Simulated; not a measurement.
## Does ZnCO3 in R-3c form from CO2 and ZnO?

Plane-wave DFT with scalar-relativistic PAW potentials, cutoff 420 eV, Γ-centred meshes chosen by cell and gap, Gaussian smearing with energies taken to zero width. Every cell was relaxed (cell and atoms) in a run of its own, within the symmetry of its start. Functional: PBE.

The ternary relaxed to R-3c, 10 atoms in the computed cell, a = 4.712 Å, c = 15.260 Å; sites (symmetry × multiplicity) Zn -3. × 6, C 32 × 6, O .2 × 18.

Total energies hold large constants for each element; a whole number of eV per atom of each element is taken off below, which cancels in a balanced reaction.

```tsv
compound	lowest structure computed	structures tried	V (Å³/atom)	gap on mesh (eV)	E (eV per formula unit, common shift removed)
ZnCO3	R-3c	1	9.78	3.61	-6.8972
CO2	P-1	9	19.87	6.51	-3.9138
ZnO	P6_3mc	4	12.32	0.74	-2.8466
```

Balance the reaction and work out its energy at 0 K.

The balance is CO2 + ZnO → ZnCO3. ΔE = -0.137 eV per formula unit, -27 meV/atom, and the volume changes by -42.0 %. The ternary lies below these binaries, so it can form from them; whether it is stable also hangs on other ternaries and on other oxidation states, which this balance leaves out. Against the elements it is bound by 1.40 eV/atom, 51 times the size of this reaction energy: most of the binding is already in the binaries, and stability is decided by the small rest. A lower form of a binary that wasn't tried would raise the value, and a lower form of the ternary would lower it. This functional puts CO2 lowest in P-1, which isn't its usual phase at room temperature.

Each cell of CO2 holds molecules, and where no dispersion correction was added their binding is poorly described.

Cost: 7 timed runs behind this (inputs of 2 to 10 atoms) took 2.5 s to 2 min of wall time each (median 45 s), on 1 to 4 threads of AMD EPYC (Zen 3) or Intel Xeon 6975P-C (Granite Rapids), where recorded. Launch command of the longest: `dft run input.yaml --threads 1 --pin off --max-ram 2560MiB --backend cpu --events-out ev --progress --plain --runs-dir out`. Some hosts were shared with other jobs. The program was a development build.
